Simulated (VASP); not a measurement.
Set up this calculation in VASP 6.6.1, as the native input.

```yaml
Task: single point
Functional: PBE
Potentials_or_basis: VASP PAW PBE potentials, release 64 (Zr_sv, H)
Cutoff: 520 eV
k_mesh: 2 × 2 × 2
Occupations: methfessel-paxton, width 0.0680285 eV
Spin: no spin polarisation
Dipole_correction: no
Further_INCAR_settings: ALGO = Normal; EDIFF = 1e-07; NBANDS = 14
```

The structure of ZrH2 lies in POSCAR:

```
ZrH2
1.0
    0.0000000000      2.5314150484      2.5314150484
    2.5314150484      0.0000000000      2.5314150484
    2.5314150484      2.5314150484      0.0000000000
Zr H
1 2
Direct
    0.0000000000      0.0000000000      0.0000000000
    0.7500000000      0.7500000000      0.7500000000
    0.2500000000      0.2500000000      0.2500000000
```

The cell is a database's computed one.

The input as run:

INCAR

```
SYSTEM = ZrH2
ALGO = Normal
EDIFF = 1E-7
ENCUT = 520
GGA = PE
ISIF = 2
ISMEAR = 1
LASPH = .TRUE.
LCHARG = .FALSE.
LREAL = .FALSE.
LWAVE = .FALSE.
NBANDS = 14
NELM = 100
PREC = Accurate
SIGMA = 0.06802846561497
```

KPOINTS

```
k-points
0
G
  2 2 2
  0 0 0
```

Potentials or basis: VASP PAW PBE potentials, release 64 (Zr_sv, H).

The run is started by

```sh
$ cat potpaw_PBE.64/Zr_sv/POTCAR potpaw_PBE.64/H/POTCAR > POTCAR
$ mpirun -np 1 vasp_std > vasp.out
```

It gave:

```
Pressure               : -8.3 GPa
Band gap on the k mesh : none (metal or under the smearing width)
```

Caveat: the k mesh is coarse (spacing up to 1.07 Å⁻¹), so the values aren't converged.

It took 5 s on 1 thread of AMD EPYC 7R43 64-Core Processor (Zen 3) (shared host), peak memory 0.12 GiB.
